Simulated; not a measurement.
# BaSrO₂: a line through a two-coordinate scan, part 2 of 2

How does the energy of BaSrO2 (R-3m, No. 166; 4 atoms in the cell) vary with lattice constant a (and b), at lattice constant c = 19.93 Å?

DFT PBEsol, scalar-relativistic, plane waves, PAW.

**10. Point (3.801 Å, 19.93 Å)**

The input, input.yaml:

```yaml
crystal:
  lattice:
    - [1.9006, 1.0973119216, 6.6432]
    - [-1.9006, 1.0973119216, 6.6432]
    - [0.0, -2.1946238432, 6.6432]
  atoms:
    - { symbol: Ba, position: [0.0, 0.0, 0.0] }
    - { symbol: Sr, position: [0.5, 0.5, 0.5] }
    - { symbol: O, position: [0.7549841355, 0.7549841355, 0.7549841355] }
    - { symbol: O, position: [0.2450158645, 0.2450158645, 0.2450158645] }
basis:
  ecutwfc: 520.0
kpoints:
  mp_grid: { grid: [9, 9, 9] }
hamiltonian:
  xc: pbesol
scf:
  occupations: { method: gaussian, width: 0.05 }
output:
  forces: true
  stress: true
  eigenvalues: true
  write_density: true
  write_potential: true
  elf: true
  volumetric_format: npy
```

Run with:

```sh
dft run input.yaml --threads 1 --pin off --max-ram 2048MiB --backend cpu --events-out ev --progress --plain --runs-dir out
```

What it wrote:

```text
Warning: RAYON_NUM_THREADS=1 ignored (pool sized by the plan → 1); use --threads N
basis.fft_grid_basis auto: the FFT boxes are laid along the combinations [[1, -1, 0], [0, 1, 0], [0, -1, 1]] of the cell's own vectors, 3.801, 6.996 and 3.801 Å long. The dense box has 30×54×30 points. Along the cell's own vectors, as sized, it would have 54×54×54, 3.24 times as many. Of the 12 symmetry operations that the crystal satisfies within crystal.symmetry.tolerance (time reversal apart; of a slab, those that keep its plane) the dense box along the cell's own vectors carries 12, and the one as laid loses 8 of those. basis.fft_grid_basis: typed keeps the cell's own vectors: state it where this run's energies or levels are differenced outside the engine with another run's, or held beside a run that keeps those vectors. Those combinations have planes normal to reciprocal vector 3, as the cell's own vectors have. Each planar average written beside output.write_density, output.write_potential has a row for each plane of the box: 30. The volumetric files lie along those combinations, not along the cell's own vectors: a cube or XSF file states them, and fields.json those of NumPy files.
Engine: dft, aarch64-unknown-linux-gnu
Pseudopotentials: kind: paw
Pseudopotential: Ba, paw, valence charge 10, recommended cutoff 420 eV (normal), Ba.paw
Pseudopotential: Sr, paw, valence charge 10, recommended cutoff 420 eV (normal), Sr.paw
Pseudopotential: O, paw, valence charge 6, recommended cutoff 420 eV (normal), O.paw
Functional definition: PBEsol
  exchange = pbesol_x
  correlation = pbesol_c
Crystal: 4 atoms, lattice volume = 83.128 Å³
Basis set: ecut = 520 eV, 2233 PW (Γ), FFT grids on a1−a2, a2, −a2+a3, exchange–correlation on 60×108×60 points (8 copies of the dense FFT grid, shifted against one another)
Bands: 20, of which v1, the nominal top of the filled ones, is band 16 counted from 1 (15 counted from 0)
Symmetry: 12 space group operations
Space group: R-3m (ITA 166), of the structure as read, at distance tolerance 4.4e-5 Å
k-points: 85 of 729
Non-local potential: Ba, projectors of the file, l = 0: 3, l = 1: 2, l = 2: 2, l = 3: 2
Non-local potential: Sr, projectors of the file, l = 0: 3, l = 1: 2, l = 2: 2
Non-local potential: O, projectors of the file, l = 0: 2, l = 1: 2, l = 2: 1
PAW form: soft (Blöchl's): semilocal exchange-correlation on the pseudo side does not see the compensation charge
PAW frozen core: Ba, regenerated for the run's functional, and the local potential with it (the file was generated under x = pbe(κ = 0.804, μ = 0.2195149727645171), c = pbe(β = 0.06672455060314922))
PAW frozen core: Sr, regenerated for the run's functional, and the local potential with it (the file was generated under x = pbe(κ = 0.804, μ = 0.2195149727645171), c = pbe(β = 0.06672455060314922))
PAW frozen core: O, regenerated for the run's functional, and the local potential with it (the file was generated under x = pbe(κ = 0.804, μ = 0.2195149727645171), c = pbe(β = 0.06672455060314922))
PAW one-centre angular grid: Ba, 194 points (default); XC on 64 Gauss nodes
PAW one-centre angular grid: Sr, 110 points (default); XC on 64 Gauss nodes
PAW one-centre angular grid: O, 110 points (default); XC on 64 Gauss nodes
Initial density: superposition of atomic densities (neutral atoms: chi_scale 0, normalization atom), corrected by the library's trained network
Initial wavefunctions: pseudopotential atomic-orbital guess
Functional: x = pbesol(κ = 0.804, μ = 0.12345679012345678), c = pbesol(β = 0.046)
SCF iter   1: F=—  HF=-10481.895619 eV  |F-HF|=—  |Δ(HF+E_count)|=         —  Δρ=1.40e-2  dr2=1.65e-1  ethr=1.77e-3  ⟨swp⟩=8.6  Hψ=10983  notcnv=0
preconditioner: auto → Resta (q_TF=auto, 2.327 Å⁻¹)  ε∞=3.8  [insulator: Δε(μ)=2.372 eV  Ē_g=12.922 eV  σ=0.050 eV  W_gap=1.00  n_scr=22 (ndim 8)  ℏωp=21.6 eV  f_vac=0.000  D(μ)=0.00/eV (n_scr^D=0)  ε∞_Penn≈3.8]
SCF iter   2: F=—  HF=-10481.869445 eV  |F-HF|=—  |Δ(HF+E_count)|=   2.62e-2  Δρ=7.70e-3  dr2=3.68e-2  ethr=5.16e-4  ⟨swp⟩=2.9  Hψ=3454  notcnv=0
SCF iter   3: F=—  HF=-10481.861842 eV  |F-HF|=—  |Δ(HF+E_count)|=   7.60e-3  Δρ=1.07e-3  dr2=8.79e-4  ethr=1.15e-4  ⟨swp⟩=2.1  Hψ=2591  notcnv=0
SCF iter   4: F=—  HF=-10481.861853 eV  |F-HF|=—  |Δ(HF+E_count)|=   1.08e-5  Δρ=2.14e-4  dr2=1.96e-5  ethr=2.75e-6  ⟨swp⟩=2.5  Hψ=3024  notcnv=0
SCF iter   5: F=—  HF=-10481.861856 eV  |F-HF|=—  |Δ(HF+E_count)|=   2.68e-6  Δρ=7.26e-5  dr2=3.61e-6  ethr=6.14e-8  ⟨swp⟩=2.7  Hψ=2919  notcnv=0
SCF iter   6: F=-10481.861859 eV  HF=-10481.861859 eV  |F-HF|=1.02e-7  |Δ(HF+E_count)|=   2.93e-6  Δρ=1.16e-5  dr2=8.08e-8  ethr=3.13e-10  ⟨swp⟩=9.8  Hψ=15483  notcnv=0
SCF 1 converged in 6 iterations: F = -10481.861859 eV  dr2 = 8.08e-8
SCF converged after 6 iterations
Free energy (F): -10481.861859 eV
Harris-Foulkes:  -10481.861859 eV  (|F-HF|=1.02e-7)
Internal energy: -10481.861859 eV  (E = F + TS)
E sigma→0 (E₀):  -10481.861859 eV
Fermi energy:    8.370657 eV
--- Per-component energies (eV) ---
  E_band       = -108.713823
  E_kinetic    = 759.120824
  E_local      = -1512.735348  (includes V_loc(G=0)·N_el)
  E_nonlocal   = 358.084152
  E_hartree    = 460.400536
  E_xc         = -485.503571
  E_vxc        = -485.735092  (∫ρ·V_xc dr)
  E_paw        = -8088.207700  (= ΣΔE_a)
  E_vpaw       = -148.255943  (= ΣTr[D̂ρ^β])
  E_aug_tail   = 0.001500  (compensation charges beyond the density's cutoff)
  E_ewald      = -1973.378608
  E_core_change = 0.356356  (= ΣΔE_core)
  E_smearing   = -0.000000  (= −TS)
  E_closure    = -0.000000  (closes the sum)
  Σ components = -10481.861859   (vs F -10481.861859, Δ=0.00e0)
--- Forces (eV/Å), atoms counted from 1 ---
  atom   1  Ba    -0.00000000     0.00000000     0.00000000
  atom   2  Sr    -0.00000000     0.00000000     0.00000000
  atom   3  O      0.00000000     0.00000000    -0.10803084
  atom   4  O      0.00000000    -0.00000000     0.10803084
  max |Σ_I F_I| component: 2.78e-17 eV/Å
--- Stress (GPa, compression-positive) ---
       -5.163688       0.000000       0.000000
        0.000000      -5.163688      -0.000000
        0.000000      -0.000000     -11.601362
  P = ⅓ Tr σ = -7.3096 GPa (-73.096 kbar)
--- Band table (eV; the first three rows and the last of 85) ---
  k-point 0: bands = ["-25.5334", "-18.5549", "-8.7527", "-7.6134", "-7.3643", "-7.3643", "-6.6598", "-3.1600", "-3.1015", "-3.1015", "5.3089", "6.2677", "6.2677", "6.9774", "7.0686", "7.0686", "10.2251", "11.5475", "12.5096", "12.5096"]
  k-point 1: bands = ["-25.5275", "-18.5309", "-8.6880", "-7.8688", "-7.3789", "-7.1804", "-6.7014", "-3.2537", "-3.1902", "-3.1461", "5.4920", "6.3105", "6.3705", "6.6797", "6.9206", "7.0157", "10.6957", "11.6874", "12.1516", "12.7982"]
  k-point 2: bands = ["-25.5127", "-18.4690", "-8.5293", "-8.1813", "-7.4156", "-7.0642", "-6.7990", "-3.5830", "-3.2773", "-3.2560", "5.7504", "6.1497", "6.4053", "6.6369", "6.7451", "6.8936", "11.1231", "11.8292", "12.3865", "12.7607"]
  k-point 84: bands = ["-25.5274", "-18.5321", "-8.5043", "-8.0922", "-7.3790", "-7.2638", "-6.5801", "-3.2517", "-3.1886", "-3.1462", "5.7489", "6.0799", "6.4706", "6.6595", "6.8137", "6.8297", "11.2046", "11.8507", "12.2362", "12.5235"]
```

It took 18 s on 1 thread of Arm Neoverse V1, shared host; peak memory 0.45 GiB.

The maps below are laid out on this run's own conventional cell (a, b, c = 3.801, 3.801, 19.930 Å).

Density in a lattice plane of the grid's cell (edges 3.80 and 19.93 Å, at 0.000 of the third edge), which holds Ba and Sr and O.

Ten even steps from ' ' (0.03 e/Å³) to '@' (7.35 e/Å³):
```
..          
            
            
            
@@::      ::
            
            
            
            
..::      ::
            
            
            
            
@@::      ::
            
            
            
..          
  ..      ..
```
Columns run along the first of these edges and rows up along the second, over one cell in 6 and 20 even steps from the bottom left corner. Atoms in the plane (fractional): Ba at (0.00, 0.00), Sr at (0.00, 0.50), O at (0.00, 0.75), O at (1.00, 0.25).

ELF in the same plane.

Ten even steps from '0' (0.00) to '9' (0.86):
```
971317
003430
001310
850205
394049
622622
005750
002220
831513
092029
831513
002220
005750
622622
394049
850205
001310
003430
971317
086068
```
Columns run along the first of these edges and rows up along the second, over one cell in 6 and 20 even steps from the bottom left corner. Atoms in the plane (fractional): Ba at (0.00, 0.00), Sr at (0.00, 0.50), O at (0.00, 0.75), O at (1.00, 0.25).

Both are smooth fields of the valence electrons: close to the nuclei they are not physical.

Maxima of ELF outside the ion cores: 0.83 in the shell around O, 0.6 Å from O.

That is 69 meV/atom from the zero.

**11. Variant: eigensolver.kind davidson, preconditioner ldos, dr2_threshold 1.0e-06**

input.yaml: that of step 10 with these lines changed.

```diff
@@ -18,9 +18,8 @@
   occupations: { method: gaussian, width: 0.05 }
+  eigensolver: { kind: davidson }
+  mixing: { preconditioner: ldos }
+  convergence: { dr2_threshold: 1.0e-06 }
 output:
   forces: true
+  eigenvalues: true
   stress: true
-  eigenvalues: true
-  write_density: true
-  write_potential: true
-  elf: true
-  volumetric_format: npy
```

Run with:

```sh
dft run input.yaml --threads 1 --pin off --max-ram 2048MiB --backend cpu --events-out ev --progress --plain --runs-dir out
```

What it wrote, cut to the lines that bear on the results:

```text
Warning: scf.convergence.dr2_threshold = 1e-6 eV is looser than this run's default, which is 1e-7 eV or tighter. The error in the forces grows as the threshold's square root, so leave the key out unless less accurate forces are enough
Warning: output.stress: scf.convergence.dr2_threshold = 1e-6 eV is looser than the 4e-10 eV advised for a printed stress (1e-10 eV for each atom of the cell: 4). What an SCF threshold leaves in a stress goes as its square root, and in the free energy as the threshold itself, and one [...]
Warning: RAYON_NUM_THREADS=1 ignored (pool sized by the plan → 1); use --threads N
[...]
[... 5 set-up lines as earlier in the session ...]
[...]
Crystal: 4 atoms, lattice volume = 83.128 Å³
Basis set: ecut = 520 eV, 2233 PW (Γ), FFT grids on a1−a3, a2−a3, a3, exchange–correlation on 60×60×108 points (8 copies of the dense FFT grid, shifted against one another)
[...]
[... 2 set-up lines as earlier in the session ...]
k-points: 85 of 729
[...]
SCF iter   1: F=—  HF=-10481.892946 eV  |F-HF|=—  |Δ(HF+E_count)|=         —  Δρ=1.40e-2  dr2=1.65e-1  ethr=1.77e-3  ⟨swp⟩=14.3  Hψ=10398  notcnv=1
[...]
SCF iter   6: F=-10481.861858 eV  HF=-10481.861859 eV  |F-HF|=2.10e-7  |Δ(HF+E_count)|=   2.29e-7  Δρ=1.83e-5  dr2=3.08e-7  ethr=1.10e-8  ⟨swp⟩=3.5  Hψ=3827  notcnv=0
[...]
SCF converged after 6 iterations
Free energy (F): -10481.861858 eV
[...]
E sigma→0 (E₀):  -10481.861858 eV
Fermi energy:    8.370401 eV
[...]
--- Forces (eV/Å), atoms counted from 1 ---
  atom   1  Ba    -0.00000000    -0.00000000    -0.00000000
  atom   2  Sr     0.00000000     0.00000000     0.00000000
  atom   3  O      0.00000000     0.00000000    -0.10802370
  atom   4  O      0.00000000    -0.00000000     0.10802370
[...]
--- Stress (GPa, compression-positive) ---
       -5.163996       0.000000       0.000000
        0.000000      -5.163996      -0.000000
        0.000000      -0.000000     -11.601864
  P = ⅓ Tr σ = -7.3100 GPa (-73.100 kbar)
--- Band table (eV; the first three rows and the last of 85) ---
  k-point 0: bands = ["-25.5332", "-18.5550", "-8.7528", "-7.6139", "-7.3642", "-7.3642", "-6.6599", "-3.1601", "-3.1015", "-3.1015", "5.3086", "6.2674", "6.2674", "6.9771", "7.0682", "7.0682", "10.2249", "11.5474", "12.5096"]
[...]
```

It took 21 s on 1 thread of Arm Neoverse V1, shared host; peak memory 0.42 GiB.

```tsv
run	ending	energy change	pressure (GPa)	gap (eV)	force (eV/Å)	cycles	time
step 10	converged	0	-7.3	2.61	0.11	6	18 s
variant	converged	0.0 meV/atom	-7.3	2.61	0.11	6	21 s
```

Energy and cycle count are those of the reference, so the change (solver, mixing and convergence setting) left the result and the number of cycles as they were.

**12. Point (3.857 Å, 19.93 Å)**

input.yaml: that of step 10 with these lines changed.

```diff
@@ -2,5 +2,5 @@
   lattice:
-    - [1.9006, 1.0973119216, 6.6432]
-    - [-1.9006, 1.0973119216, 6.6432]
-    - [0.0, -2.1946238432, 6.6432]
+    - [1.9287, 1.1135354642, 6.6432]
+    - [-1.9287, 1.1135354642, 6.6432]
+    - [0.0, -2.2270709284, 6.6432]
   atoms:
```

Run with:

```sh
dft run input.yaml --threads 1 --pin off --max-ram 2048MiB --backend cpu --events-out ev --progress --plain --runs-dir out
```

What it wrote:

```text
Warning: RAYON_NUM_THREADS=1 ignored (pool sized by the plan → 1); use --threads N
basis.fft_grid_basis auto: the FFT boxes are laid along the combinations [[1, -1, 0], [0, 1, 0], [0, -1, 1]] of the cell's own vectors, 3.857, 7.007 and 3.857 Å long. The dense box has 30×54×30 points. Along the cell's own vectors, as sized, it would have 54×54×54, 3.24 times as many. Of the 12 symmetry operations that the crystal satisfies within crystal.symmetry.tolerance (time reversal apart; of a slab, those that keep its plane) the dense box along the cell's own vectors carries 12, and the one as laid loses 8 of those. basis.fft_grid_basis: typed keeps the cell's own vectors: state it where this run's energies or levels are differenced outside the engine with another run's, or held beside a run that keeps those vectors. Those combinations have planes normal to reciprocal vector 3, as the cell's own vectors have. Each planar average written beside output.write_density, output.write_potential has a row for each plane of the box: 30. The volumetric files lie along those combinations, not along the cell's own vectors: a cube or XSF file states them, and fields.json those of NumPy files.
[... 8 set-up lines as earlier in the session ...]
Crystal: 4 atoms, lattice volume = 85.605 Å³
Basis set: ecut = 520 eV, 2293 PW (Γ), FFT grids on a1−a2, a2, −a2+a3, exchange–correlation on 60×108×60 points (8 copies of the dense FFT grid, shifted against one another)
Bands: 20, of which v1, the nominal top of the filled ones, is band 16 counted from 1 (15 counted from 0)
[... 2 set-up lines as earlier in the session ...]
k-points: 85 of 729
[... 13 set-up lines as earlier in the session ...]
SCF iter   1: F=—  HF=-10481.801910 eV  |F-HF|=—  |Δ(HF+E_count)|=         —  Δρ=1.40e-2  dr2=1.72e-1  ethr=1.77e-3  ⟨swp⟩=8.6  Hψ=10998  notcnv=0
preconditioner: auto → Resta (q_TF=auto, 2.316 Å⁻¹)  ε∞=3.7  [insulator: Δε(μ)=2.404 eV  Ē_g=12.854 eV  σ=0.050 eV  W_gap=1.00  n_scr=22 (ndim 8)  ℏωp=21.2 eV  f_vac=0.000  D(μ)=0.00/eV (n_scr^D=0)  ε∞_Penn≈3.7]
SCF iter   2: F=—  HF=-10481.768319 eV  |F-HF|=—  |Δ(HF+E_count)|=   3.36e-2  Δρ=2.04e-3  dr2=4.72e-3  ethr=5.38e-4  ⟨swp⟩=2.4  Hψ=3118  notcnv=0
SCF iter   3: F=—  HF=-10481.767723 eV  |F-HF|=—  |Δ(HF+E_count)|=   5.97e-4  Δρ=8.64e-4  dr2=5.92e-4  ethr=1.47e-5  ⟨swp⟩=2.0  Hψ=2119  notcnv=0
SCF iter   4: F=—  HF=-10481.767703 eV  |F-HF|=—  |Δ(HF+E_count)|=   2.02e-5  Δρ=1.10e-4  dr2=1.19e-5  ethr=1.85e-6  ⟨swp⟩=2.1  Hψ=2868  notcnv=0
SCF iter   5: F=—  HF=-10481.767710 eV  |F-HF|=—  |Δ(HF+E_count)|=   7.54e-6  Δρ=2.69e-5  dr2=4.91e-7  ethr=3.73e-8  ⟨swp⟩=2.7  Hψ=3058  notcnv=0
SCF iter   6: F=-10481.767711 eV  HF=-10481.767711 eV  |F-HF|=2.16e-8  |Δ(HF+E_count)|=   7.77e-7  Δρ=8.58e-6  dr2=3.13e-8  ethr=3.13e-10  ⟨swp⟩=12.3  Hψ=14716  notcnv=0
SCF 1 converged in 6 iterations: F = -10481.767711 eV  dr2 = 3.13e-8
SCF converged after 6 iterations
Free energy (F): -10481.767711 eV
Harris-Foulkes:  -10481.767711 eV  (|F-HF|=2.16e-8)
Internal energy: -10481.767711 eV  (E = F + TS)
E sigma→0 (E₀):  -10481.767711 eV
Fermi energy:    8.085201 eV
--- Per-component energies (eV) ---
  E_band       = -119.402106
  E_kinetic    = 757.468918
  E_local      = -1539.197905  (includes V_loc(G=0)·N_el)
  E_nonlocal   = 357.909585
  E_hartree    = 468.715164
  E_xc         = -484.903249
  E_vxc        = -484.927404  (∫ρ·V_xc dr)
  E_paw        = -8088.053099  (= ΣΔE_a)
  E_vpaw       = -148.087432  (= ΣTr[D̂ρ^β])
  E_aug_tail   = 0.001460  (compensation charges beyond the density's cutoff)
  E_ewald      = -1954.064941
  E_core_change = 0.356356  (= ΣΔE_core)
  E_smearing   = -0.000000  (= −TS)
  E_closure    = 0.000000  (closes the sum)
  Σ components = -10481.767711   (vs F -10481.767711, Δ=0.00e0)
--- Forces (eV/Å), atoms counted from 1 ---
  atom   1  Ba    -0.00000000     0.00000000     0.00000000
  atom   2  Sr     0.00000000    -0.00000000    -0.00000000
  atom   3  O     -0.00000000    -0.00000000    -0.12995575
  atom   4  O      0.00000000     0.00000000     0.12995575
  max |Σ_I F_I| component: 1.45e-19 eV/Å
--- Stress (GPa, compression-positive) ---
       -6.975268       0.000000      -0.000000
        0.000000      -6.975268      -0.000000
       -0.000000      -0.000000     -11.842544
  P = ⅓ Tr σ = -8.5977 GPa (-85.977 kbar)
--- Band table (eV; the first three rows and the last of 85) ---
  k-point 0: bands = ["-25.9549", "-18.9041", "-9.0048", "-7.8836", "-7.7999", "-7.7999", "-7.0713", "-3.5681", "-3.5229", "-3.5229", "5.0526", "5.9762", "5.9762", "6.6971", "6.7648", "6.7648", "9.7820", "11.2486", "12.1260", "12.1260"]
  k-point 1: bands = ["-25.9501", "-18.8837", "-8.9451", "-8.1819", "-7.8126", "-7.5643", "-7.1105", "-3.6543", "-3.5961", "-3.5624", "5.2250", "6.0171", "6.0739", "6.3958", "6.6366", "6.7138", "10.2478", "11.3630", "11.7975", "12.4026"]
  k-point 2: bands = ["-25.9379", "-18.8312", "-8.7991", "-8.4829", "-7.8446", "-7.4377", "-7.1989", "-3.9424", "-3.6756", "-3.6599", "5.4816", "5.8810", "6.1090", "6.3331", "6.4611", "6.5959", "10.8257", "11.3281", "12.0166", "12.4275"]
  k-point 84: bands = ["-25.9500", "-18.8847", "-8.7905", "-8.3561", "-7.8127", "-7.6637", "-6.9936", "-3.6528", "-3.5939", "-3.5625", "5.4914", "5.8005", "6.1811", "6.3665", "6.5085", "6.5244", "10.8946", "11.4999", "11.7812", "12.0473"]
```

Run time: 18 s. Hardware: 1 thread of Arm Neoverse V1, shared host; peak memory 0.45 GiB.

Axes a, b and c in the maps are those of this run's conventional cell (a, b, c = 3.857, 3.857, 19.930 Å).

Density in a lattice plane of the grid's cell (edges 3.86 and 19.93 Å, at 0.000 of the third edge), which holds Ba and Sr and O.

Ten even steps from '0' (0.02 e/Å³) to '9' (7.35 e/Å³):
```
100000
000000
000000
000000
920002
000000
000000
000000
000000
120002
000000
000000
000000
000000
920002
000000
000000
000000
100000
010001
```
Columns run along the first of these edges and rows up along the second, over one cell in 6 and 20 even steps from the bottom left corner. Atoms in the plane (fractional): Ba at (0.00, 0.00), Sr at (0.00, 0.50), O at (0.00, 0.75), O at (0.00, 0.25).

ELF in the same plane.

Ten even steps from '0' (0.00) to '9' (0.86):
```
971317
003430
001310
850205
393039
622622
004740
001210
831513
092029
831513
001210
004740
622622
393039
850205
001310
003430
971317
086068
```
Columns run along the first of these edges and rows up along the second, over one cell in 6 and 20 even steps from the bottom left corner. Atoms in the plane (fractional): Ba at (0.00, 0.00), Sr at (0.00, 0.50), O at (0.00, 0.75), O at (0.00, 0.25).

Both are smooth fields of the valence electrons: close to the nuclei they are not physical.

Maxima of ELF outside the ion cores: 0.83 in the shell around O, 0.6 Å from O.

On the map this point reads 92 meV/atom.

**13. What came out**

The summary covers parts 1 to 2.

```
lattice constant a (and b) (Å)  step  energy (meV/atom)  slope (meV/atom per Å)  pressure (GPa)  band gap on the k-mesh (eV)  largest force on an atom (eV/Å)
                         3.633     3                 48                    −122            −2.0                         2.42                            0.028
                         3.689     5                 46                      51            −4.0                         2.50                            0.057
                         3.745     7                 53                     209            −5.8                         2.56                            0.084
                         3.801    10                 69                     352            −7.3                         2.60                            0.108
                         3.857    12                 92                     483            −8.6                         2.64                            0.130
```

Energies count from the relaxed crystal. Slopes come from the forces (and the stress, where the cell changes), not from differences of energies.

```tsv
run	outcome
step 4, run with ecutwfc 600 eV, xc lda (against step 3)	converged; the pressure goes from -2.0 to -4.8 GPa; the gap on the mesh goes from 2.42 to 2.39 eV
step 6, run with occupations.method tetrahedron, lower_state_search full, width left out (against step 5)	0.0 meV/atom
step 8, run with pseudopotentials.kind paw, pseudopotentials.source jth, ecutwfc left out (against step 7)	refused
step 11, run with eigensolver.kind davidson, preconditioner ldos, dr2_threshold 1.0e-06 (against step 10)	0.0 meV/atom
```

The lowest point of the line is at 3.689 Å, 46 meV/atom from the zero. A fit to energies and slopes at the lowest point and its two neighbours puts the minimum at 3.6717 Å, with a curvature of about 3000 meV/atom per Å². The highest point computed, at 3.857 Å, lies 47 meV/atom above the lowest. This is one cut through a surface in two coordinates; the map's lowest point lies off it. A rigid map gives upper bounds: relaxing the other coordinates can only lower a point.

The gaps are Kohn-Sham values of a semilocal functional, not quasiparticle or optical gaps. Such gaps usually fall short of the measured ones.
